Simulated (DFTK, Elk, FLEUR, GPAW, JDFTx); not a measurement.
**Fitting the PBEsol energy curve of Nb**

```
Nb
1.0
    -1.66395    1.66395    1.66395
     1.66395   -1.66395    1.66395
     1.66395    1.66395   -1.66395
Nb
1
Direct
  0.00000 0.00000 0.00000
```

The cell was scaled at fixed shape and fractions and run with Elk, all-electron APW+lo, large basis; PBEsol, k mesh 11 × 11 × 11 on the cell of 1 atom, fermi-dirac occupations of 0.05 eV, no spin polarisation, no spin-orbit coupling. Energies are those that the program minimises, any entropy of the smearing included. For a metal such a mesh isn't converged to the digits shown.

```csv
V (Å³/atom),energy over the lowest row (meV/atom)
17.3224,2.10
17.6910,0.00
18.0595,6.39
18.4281,20.60
18.7967,41.95
19.1652,?
19.5338,103.62
```

Fit the third-order Birch-Murnaghan form, give V0, B0 and B′, and predict the energy left open.

With y = (V0/V)^(2/3), E = E0 + (9 V0 B0/16) [(y - 1)³ B′ + (y - 1)² (6 - 4y)]. Least squares through the rows shown give V0 = 17.5937 Å³/atom, E0 = -0.31 meV, B0 = 181.0 GPa (1 eV/Å³ = 160.218 GPa) and B′ = 3.28, with a largest miss of 0.01 meV. At V = 19.1652 the form with these constants gives 69.79 meV; the run gave 69.84 meV an atom. Other set-ups at this level, from all their volumes (Å³/atom, GPa): DFTK, PseudoDojo SR PBEsol 0.4.1 standard (PBEsol): V0 17.609, B0 181.2; FLEUR, all-electron, FLAPW: V0 17.592, B0 181.2; GPAW, PAW data sets generated for this functional: V0 17.523, B0 181.4; JDFTx, PseudoDojo-SR-PBEsol-0.4.1-standard: V0 17.618, B0 180.9. Measured volume: 17.9 Å³/atom (arxiv:1906.07796), so the fit lies -1.7 % from it. Measured modulus: 169 GPa (arxiv:1910.08312), so the fit lies +7.1 % from it. The runs are for a static lattice.

The fitted curve reproduces the omitted energy to within 0.05 meV an atom, but because that point lies between fitted volumes, this tests the smoothness of the curve rather than the accuracy of the functional. The high modulus reflects niobium's place in group 5: the bonding part of its d band is largely filled and the antibonding part mostly empty, so cohesion is strong and stretching the lattice costs d-d overlap.

The calculated metal is smaller and stiffer than the measured one, two deviations that belong together, since a shorter bond usually means a steeper energy curve. FLEUR, also all-electron, gives nearly the same volume and modulus, so the basis is an unlikely source. Zero-point and thermal motion would expand and soften the lattice, accounting for part of the gap; the rest probably reflects slight overbinding by PBEsol. With only one fitted volume lying below the minimum, B′ is determined mainly by the expanded side and is a weak guide to behaviour under strong compression.

Wall time of the runs, where recorded: PBEsol equation of state in GPAW, 66 s on one thread of Arm Neoverse V2. The hosts were shared, so the times are rough.
